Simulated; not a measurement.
Crystal: Fe2O3 (Hematite).

```
CELL_PARAMETERS angstrom
2.51900 1.45435 4.59067
-2.51900 1.45435 4.59067
0.00000 -2.90869 4.59067
ATOMIC_POSITIONS crystal
Fe 0.35530 0.35530 0.35530
Fe 0.14470 0.14470 0.14470
Fe 0.64470 0.64470 0.64470
Fe 0.85530 0.85530 0.85530
O 0.55590 0.25000 0.94410
O 0.25000 0.94410 0.55590
O 0.94410 0.55590 0.25000
O 0.44410 0.75000 0.05590
O 0.75000 0.05590 0.44410
O 0.05590 0.44410 0.75000
```

- Program: an electronic-structure code
- Task: relaxation of cell and atoms
- Functional: PBE
- Dispersion: D3(BJ)-ATM
- Potentials or basis: built-in PAW
- Cutoff: 420 eV (not typed: the program's choice for these potentials)
- k mesh: 7 × 7 × 7
- Occupations: fermi-dirac, width 0.05 eV
- Spin: collinear spin, ferromagnetic start
- Starting moments: [3.0, 3.0, 3.0, 3.0, 0.0, 0.0, 0.0, 0.0, 0.0, 0.0] μB

At the start: volume 10.09 Å³/atom.

Q: Where does the relaxation end?

A: It ends after 12 steps and the volume is 8.65 Å³/atom (-14.3 %); space group R-3c (No. 167, to 0.05 Å); moment 4.00 μB per cell.

The path:
```csv
step,energy change (eV),largest force (eV/Å),volume (Å³)
1,0.0000,0.8695,100.91
2,-0.2595,0.7697,99.21
3,-0.6791,1.4663,88.49
4,-1.0998,0.4880,91.47
5,-1.2671,0.5266,85.81
6,-1.3726,0.0763,86.74
7,-1.3738,0.0235,86.64
8,-1.3734,0.0088,86.72
9,-1.3737,0.0005,86.68
10,-1.3369,0.0017,86.68
11,-1.3386,0.0002,86.46
12,-1.3373,0.0002,86.46
```

Final structure:
```yaml
crystal:
  lattice:
    - [2.37629, 1.37195, 4.42029]
    - [-2.37629, 1.37195, 4.42029]
    - [0.00000, -2.74390, 4.42029]
  atoms:
    - { symbol: Fe, position: [0.34548, 0.34548, 0.34548] }
    - { symbol: Fe, position: [0.15452, 0.15452, 0.15452] }
    - { symbol: Fe, position: [0.65452, 0.65452, 0.65452] }
    - { symbol: Fe, position: [0.84548, 0.84548, 0.84548] }
    - { symbol: O, position: [0.56365, 0.25000, 0.93635] }
    - { symbol: O, position: [0.25000, 0.93635, 0.56365] }
    - { symbol: O, position: [0.93635, 0.56365, 0.25000] }
    - { symbol: O, position: [0.43635, 0.75000, 0.06365] }
    - { symbol: O, position: [0.75000, 0.06365, 0.43635] }
    - { symbol: O, position: [0.06365, 0.43635, 0.75000] }
```

Caveat: the plane-wave basis is chosen anew once the cell has moved, so the energies of steps on either side of that aren't comparable; the pressure holds a Pulay correction of +1.0 GPa for the finite cutoff; only a ferromagnetic start was run, and an antiferromagnetic order may lie lower in energy; pairwise dispersion overbinds metals, which lowers pressure and volume.

Run time: the run behind this (10 atoms in its input) needed 3.6 min on 4 threads of Arm Neoverse V1, with a peak memory of 0.81 GiB. Launch command: `dft run input.yaml --threads 4 --pin off --max-ram 11264MiB --backend cpu --events-out ev --progress --plain --runs-dir out`. The host was shared, so the time is rough. The program was a development build.
